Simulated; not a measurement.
The system is ScGe.

```
Ge Sc
1.0
     2.00485   -5.05084    0.00000
     2.00485    5.05084    0.00000
     0.00000    0.00000    3.77495
Ge Sc
2 2
Direct
  0.41049 0.58951 0.75000
  0.58951 0.41049 0.25000
  0.13699 0.86301 0.75000
  0.86301 0.13699 0.25000
```

The cell comes from a database or a generator and needn't be the stable form of this composition.

| Property | Result |
| --- | --- |
| Program | unnamed code |
| Task | single point |
| Functional | PBE |
| Potentials or basis | built-in PAW |
| Cutoff | 420 eV (not typed: the program's choice for these potentials) |
| k mesh | 7 × 7 × 7 |
| Occupations | fermi-dirac, width 0.05 eV |
| Spin | no spin polarisation |

On this cell: pressure 0.9 GPa; largest force 0.064 eV/Å; band gap on the k mesh none (metal or under the smearing width).

The same run follows on a disturbed copy (atoms moved at random, drawn with an rms of 0.05 Å):

```
CELL_PARAMETERS angstrom
2.00485 -5.05084 0.00000
2.00485 5.05084 0.00000
0.00000 0.00000 3.77495
ATOMIC_POSITIONS crystal
Ge 0.40557 0.58876 0.75413
Ge 0.59595 0.40691 0.23980
Sc 0.13769 0.86005 0.74050
Sc 0.86810 0.13351 0.25519
```

Problem. What changes?

Solution. The energy (extrapolated to zero smearing) moves by +4.2 meV/atom; pressure 1.1 GPa; largest force 0.402 eV/Å; band gap on the k mesh none (metal or under the smearing width).

Forces in eV/Å, atoms in the order of the input:
```
Ge   0.089 -0.371 -0.127
Ge  -0.059  0.213  0.168
Sc   0.062  0.157  0.095
Sc  -0.093  0.000 -0.136
```

Stress tensor (GPa, compression positive):
```
 1.04 -0.11  0.01
-0.11  0.76 -0.62
 0.01 -0.62  1.37
```

Cost: of two timed runs behind this (PBE single point; inputs of 4 atoms), the shorter took 4.8 s of wall time and the longer 17 s, on 2 threads of Intel Xeon at 2.7 GHz. Launch command: `dft run input.yaml --threads 2 --pin off --max-ram 5120MiB --backend cpu --events-out ev --progress --plain --runs-dir out`. The hosts were shared, and the program was a development build.
